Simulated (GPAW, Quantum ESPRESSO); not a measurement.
Given: the input of a run of GPAW 26.7.0 (ASE script) on TiAu. Measurements of this composition are mostly on another form, of space group No. 51.

run.py

```python
from ase import Atoms
from ase.dft.bandgap import bandgap
from ase.io import write
from ase.units import GPa
from gpaw import GPAW, PW, setup_paths

setup_paths.insert(0, '.')

atoms = Atoms(['Au', 'Ti'],
              cell=[[2.9864759274, 0.0, 0.0],
                    [-1.4932379637, 2.5863640209, 0.0],
                    [0.0, 0.0, 4.554018]],
              scaled_positions=[[0.3333333333, 0.6666666667, 0.5],
                                [0.0, 0.0, 0.0]],
              pbc=True)

calc = GPAW(mode=PW(600),
            xc='PBEsol',
            kpts={'size': (10, 10, 6), 'gamma': True},
            occupations={'name': 'fermi-dirac', 'width': 0.05},
            nbands=24,
            convergence={'density': 1e-05, 'energy': 1e-05},
            maxiter=150,
            txt='gpaw.txt')
atoms.calc = calc
energy = atoms.get_potential_energy()
forces = atoms.get_forces()
stress = atoms.get_stress()
calc.write('gs.gpw')
write('result.traj', atoms)
print(f'Energy: {energy:.6f} eV')
print('Forces (eV/A):')
print(forces.round(4))
print('Stress (GPa):', (stress / GPa).round(3))
print('Fermi level:', round(calc.get_fermi_level(), 4), 'eV')
print(f'Gap: {bandgap(calc)[0]:.4f} eV, direct: {bandgap(calc, direct=True)[0]:.4f} eV')
```

Potentials or basis: PAW data sets generated in the run's folder for this functional, pw.

Launch:

```sh
$ gpaw-setup -f PBEsol Au Ti
$ OMP_NUM_THREADS=1 python run.py
```

Q: Translate it to Quantum ESPRESSO 7.5. Potentials or basis there: GBRV 1.5 PBEsol, cutoff 612 eV.

A: As run (cutoffs and basis follow the program's own potentials, and thresholds, step limits or extra output files can differ):

File pw.in:

```
&CONTROL
  calculation = 'scf'
  prefix = 'pwscf'
  outdir = './tmp'
  pseudo_dir = './pseudo'
  tprnfor = .true.
  tstress = .true.
  disk_io = 'low'
/
&SYSTEM
  ibrav = 0
  celldm(1) = 8
  nat = 2
  ntyp = 2
  ecutwfc = 45
  ecutrho = 360
  nbnd = 18
  occupations = 'smearing'
  smearing = 'fd'
  degauss = 0.00367493
/
&ELECTRONS
  conv_thr = 4d-10
  electron_maxstep = 120
  mixing_beta = 0.5
/
ATOMIC_SPECIES
Au   196.9666 au_pbesol_v1.uspp.F.UPF
Ti    47.8670 ti_pbesol_v1.4.uspp.F.UPF
CELL_PARAMETERS alat
  0.7054526975717   0.0000000000000   0.0000000000000
 -0.3527263487859   0.6109399572609   0.0000000000000
  0.0000000000000   0.0000000000000   1.0757308483270
ATOMIC_POSITIONS crystal
Au     0.3333333333    0.6666666667    0.5000000000
Ti     0.0000000000    0.0000000000    0.0000000000
K_POINTS automatic
10 10 6 0 0 0
```

Contents of pp_density.in:

```
&INPUTPP
  prefix = 'pwscf'
  outdir = './tmp'
  filplot = 'density.dat'
  plot_num = 0
/
&PLOT
  nfile = 1
  filepp(1) = 'density.dat'
  iflag = 3
  output_format = 6
  fileout = 'density.cube'
/
```

pp_potential.in

```
&INPUTPP
  prefix = 'pwscf'
  outdir = './tmp'
  filplot = 'potential.dat'
  plot_num = 11
/
&PLOT
  nfile = 1
  filepp(1) = 'potential.dat'
  iflag = 3
  output_format = 6
  fileout = 'potential.cube'
/
```

Potentials or basis: GBRV 1.5 PBEsol.

The run is started by

```bash
$ OMP_NUM_THREADS=1 mpirun -n 2 pw.x -nk 2 -in pw.in > pw.out
$ OMP_NUM_THREADS=1 mpirun -n 1 pp.x -in pp_density.in > pp_density.out
$ OMP_NUM_THREADS=1 mpirun -n 1 pp.x -in pp_potential.in > pp_potential.out
```

Both were run:

|  | GPAW | Quantum ESPRESSO |
| --- | --- | --- |
| Pressure | -6.6 GPa | -7.5 GPa |

Pressure is positive in compression.

Wall time with 2 atoms in the input: PBEsol single point in Quantum ESPRESSO, 21 s on 2 MPI ranks, on Arm Neoverse V2. The hosts were shared, so the times are rough.
